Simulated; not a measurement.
## TiRu: the change of pressure with volume scale

All results are calculated. Periodic Kohn-Sham DFT of a crystal at fixed atoms, scaled to volume_scale times the given cell; pressure positive in compression, energy less spherical unpolarised free atoms, largest_vzz the field gradient of largest size among the nuclei.

The cell before it is scaled or strained (space group Pm-3m, No. 221):
```
TiRu
1.0
      3.0670     0.0000     0.0000
      0.0000     3.0670     0.0000
      0.0000     0.0000     3.0670
Ti Ru
1 1
Direct
  0.50000 0.50000 0.50000
  0.00000 0.00000 0.00000
```

Settings of every row: method frozen-core PAW; functional PBE; relativity scalar; k mesh 13x13x13; filling fermi-dirac; smearing width 0.08 eV; wave cutoff 420 eV; paw set soft_2.

Atom start moment: 0 on all atoms.

```csv
row,volume scale,V (Å³/atom),pressure (GPa)
1,0.96,13.848,13.169
2,0.98,14.136,7.853
3,1,14.425,3.067
4,1.02,14.713,?
5,1.04,15.002,-5.124
```

Question: what pressure should row 4 give?

Worked fit of pressure. Take u = (V_r/V)^(2/3) − 1 with V_r = 14.28 Å³ an atom, which is twice the finite (Eulerian) strain; such expansions in the strain, on which the Birch-Murnaghan equation of state is built, carry the rest volume and the bulk modulus. The shown rows have u = 0.02069, 0.00678, -0.00671, -0.03235. Least squares give pressure = 5.4059 + 355.725 × u + 935.38 × u² GPa; a straight line predicts inner rows, each left out in turn, worse (root mean square 0.41 against 0.016 GPa). The rows lie off it by 0.003, -0.008, 0.006, -0.001 (root mean square 0.0052 GPa). The pressure vanishes at u = -0.0159, or V = 14.63 Å³ an atom, and there the bulk modulus at fixed shape and fractions is B = −V dP/dV = (2/3)(1 + u) dP/du = 214 GPa. The withheld row has u = -0.01972, so the fit gives 5.4059 + 355.725 × (-0.01972) + 935.38 × (-0.01972)² = -1.245 GPa.

The calculation gave -1.242 GPa. The fit lies 0.003 GPa (0.016 % of the column's range) below it; its largest miss of a shown row is 0.008 GPa.

Timing: 5 timed runs behind this (inputs of 2 atoms) took 1.8 to 9.5 s of wall time each (median 1.8 s), on one thread (processor not recorded). The program was a development build.
